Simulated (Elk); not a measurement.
Run record: band masses on short lines of KF (Fm-3m)

Method: LDA, all-electron APW+lo in Elk 11.2.3 with local patches, scalar-relativistic.

The structure is one entry of a database and needn't be the stable phase.

The folder already holds the converged ground state and the states on this k mesh.

The species files are Elk's own with the sphere radii set to F 2, K 2.4 bohr, and with local orbitals added for empty shells (K d). The input shows the first of 4 lines; each takes a call.

Launched as:

```sh
OMP_NUM_THREADS=1 elk
```

elk.in:

```
tasks
  20

xctype
  3

rgkmax
  7.5

gmaxvr
  14.0

lmaxapw
  9

lmaxo
  7

lmaxi
  2

nrmtscf
  1.5

lradstp
  4

nempty
  12

epspot
  1e-06

epsengy
  0.0001

maxscl
  150

swidth
  0.001

lorbcnd
  .true.

nxlo
  3

sppath
  './'

avec
  0.00000000000 5.04906474608 5.04906474608
  5.04906474608 0.00000000000 5.04906474608
  5.04906474608 5.04906474608 0.00000000000

atoms
  2
  'K.in'
  1
  0.000000000000 0.000000000000 0.000000000000   0.000 0.000 0.000
  'F.in'
  1
  0.500000000000 0.500000000000 0.500000000000   0.000 0.000 0.000

ngridk
  10 10 10

plot1d
  2 9
  0.0000000000 -0.0170095254 -0.0170095254
  0.0000000000 0.0170095254 0.0170095254
```

Output:

```
| Elk code version 11.2.3 started |

| Current task : 20 |

Info(bandstr):
 Band structure plot written to BAND.OUT

 Fermi energy is at zero in plot

 Vertex location lines written to BANDLINES.OUT

| Elk code stopped |
```

The tasks finished; they iterate nothing.

**Masses along directions**

Band masses of an insulating crystal from even polynomial fits to Kohn-Sham levels on short lines through the extrema on the k mesh (which needn't be the exact edges), negative for holes, branches counted from there; Cartesian axes as in the input.

- Band gap: 5.801 eV

```
      side  k a (r.l.u.)  k b (r.l.u.)  k c (r.l.u.)  direction  number  level from edge (eV)  band mass (mₑ)
   valence             0             0             0        100       3                     0          -0.981
   valence             0             0             0        100       2                     0           -15.1
   valence             0             0             0        100       1                     0           -15.1
conduction             0             0             0        100       1                     0           0.531
   valence             0             0             0        110       3                     0           -1.31
   valence             0             0             0        110       2                     0           -3.09
   valence             0             0             0        110       1                     0           -15.2
conduction             0             0             0        110       1                     0           0.531
   valence             0             0             0        111       3                     0           -1.48
   valence             0             0             0        111       2                     0           -4.21
   valence             0             0             0        111       1                     0           -4.21
conduction             0             0             0        111       1                     0           0.531
```

Known limits: semilocal gaps are low, and what follows the gap (onsets, screening, light masses) shifts with it; without spin-orbit coupling, bands that meet at the valence top are not the light and heavy holes of experiment; this read-out of Elk was held against a second program or published values on a few crystals only.

Time and hardware: 2.7 s on 1 thread of Intel(R) Xeon(R) 6975P-C (Granite Rapids), on a shared host, peak memory 0.05 GiB.
